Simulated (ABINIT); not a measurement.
Here is an ABINIT 10.8.3 (patched build) calculation.

The input run.abi:

```
pp_dirpath "./"
pseudos "Sn.upf, As.upf"

acell 7.5911689717 7.5911689717 7.5911689717
rprim
     0.0000000000     0.7071067812     0.7071067812
     0.7071067812     0.0000000000     0.7071067812
     0.7071067812     0.7071067812     0.0000000000
ntypat 2
znucl 50 33
natom 2
typat 1 2
xcart
     0.0000000000     0.0000000000     0.0000000000
     5.3677670570     5.3677670570     5.3677670570

ecut 40.0

kptopt 1
ngkpt 6 6 6
nshiftk 1
shiftk 0.0 0.0 0.0

ixc 7

nband 19
occopt 3
tsmear 0.00183747

nstep 100
tolvrs 1.0e-10

iomode 3
prtwf 0
prtden 0
prteig 0
prtebands 0
```

Potentials or basis: PseudoDojo NC SR LDA v0.4.1 standard.

Run with:

```bash
$ abinit run.abi > log 2>&1
```

(1) What does it give for the pressure?

(2) Predict the band gap on the k mesh.

## Answers

(1) -0.7 GPa.

(2) none (metal or under the smearing width).

Timing: the LDA single point behind this (2 atoms in its input) took 57 s of wall time on one thread of Intel Xeon Platinum 8259CL (Skylake/Cascade Lake). The host was shared with other jobs.
